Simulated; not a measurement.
## Two inputs for Ta₂Tl₄S₁₁

Cell: a Materials Project structure (computed, not necessarily an observed phase), taken as it stands.

Space group P-1 (No. 2); a = 8.0019, b = 9.0165, c = 13.3193 Å, α = 72.13°, β = 89.21°, γ = 85.25°.

```csv
site,Wyckoff,site symmetry,x,y,z
Ta1,2i,1,0.6644,0.8906,0.8093
Ta3,2i,1,0.8754,0.6371,0.6950
Tl5,2i,1,0.7579,0.5797,0.4149
Tl7,2i,1,0.4987,0.7264,0.1143
Tl9,2i,1,0.7840,0.0357,0.4271
Tl11,2i,1,0.9417,0.2384,0.0238
S13,2i,1,0.9951,0.2927,0.4661
S15,2i,1,0.6107,0.8082,0.6284
S17,2i,1,0.9546,0.3558,0.7544
S19,2i,1,0.8954,0.5110,0.1866
S21,2i,1,0.6049,0.5716,0.6484
S23,2i,1,0.6335,0.1390,0.6682
S25,2i,1,0.2721,0.0428,0.0440
S27,2i,1,0.4777,0.6843,0.8813
S29,2i,1,0.2725,0.3980,0.1119
S31,2i,1,0.0444,0.1328,0.2545
S33,2i,1,0.4126,0.0716,0.7471
```

One atom of each set is listed.

Reference run. The numbers come from a DFT calculation (PBE, plane waves and PAW, scalar-relativistic, 420 eV cutoff, Γ-centred 4×4×3 k-points, Fermi–Dirac smearing 0.02 eV).

(1) The input is changed as follows: `crystal.symmetry`: not typed → {detect: false}; `kpoints.mp_grid.shift`: not typed → [0.5, 0.5, 0.5]; `hamiltonian.hubbard`: not typed → {sites: [{species: Ta, l: d, u_eff: 6.0}], double_counting: fll}. What happens to V_zz (10²¹ V/m²) and η?

Answers

(1) 

| site | V_zz reference | η reference | V_zz changed | η changed |
| --- | --- | --- | --- | --- |
| Ta1 | 14.74 | 0.43 | 18.52 | 0.39 |
| Ta3 | 16.08 | 0.55 | 20.3 | 0.49 |
| Tl5 | -6.46 | 0.36 | -7.23 | 0.62 |
| Tl9 | 8.76 | 0.67 | 7.86 | 0.76 |
| Tl11 | 13.52 | 0.94 | 14.17 | 0.87 |
| S13 | -4.33 | 0.45 | -1.45 | 0.78 |
| S17 | 22.4 | 0.43 | 22.7 | 0.54 |
| S19 | 21.4 | 0.36 | 21.9 | 0.44 |
| S21 | 21.7 | 0.40 | 22.4 | 0.49 |
| S23 | 23.5 | 0.41 | 23.9 | 0.46 |
| S25 | -3.86 | 0.95 | 2.15 | 0.22 |
| S31 | -6.20 | 0.19 | -7.13 | 0.24 |

The largest change of V_zz along a kept axis is on Ta3, from 16.08 to 20.3. In per cent, |V_zz| changes by +26 on Ta, -10 to +12 on Tl, -67 to +15 on S (all sites that start above 0.5, bar those whose gradient vanishes or changes sign or whose main axis turns by over 40°). Where |V_zz| stays above 0.1 and the axes keep their order, η moves most on S13, from 0.45 to 0.78. On S25 the largest principal value lies along another axis in the second run, so the two V_zz can't be compared directly. The table leaves out 5 of the 17 sites, with |V_zz| up to 23.18; their tensors move by 1.45 at most along any direction. The statements above cover all sites. At these positions the changed run has forces up to 0.8 eV/Å, so its atoms aren't at their own equilibrium. SCF iterations: 9 and 11.

On the reference run: The largest force is 0.4 eV/Å, so the atoms aren't at the calculated equilibrium and relaxing them would move these values. Spin–orbit coupling is left out, which by the program's warning shifts gradients at and beside heavy atoms such as Tl by some per cent, and by up to a factor of two. With these PAW files V_zz is typically within 2 to 3 % of all-electron values, but misses above 10 % occur on Ta.

Of two timed runs behind this (inputs of 34 atoms), the shorter took 2.1 min of wall time and the longer 4.3 min, on 4 threads of Arm Neoverse V2. Launch command: `dft run input.yaml --threads 4 --pin off --max-ram 8192MiB --backend cpu --events-out ev --progress --plain --runs-dir out`. The hosts were shared, and the program was a development build.
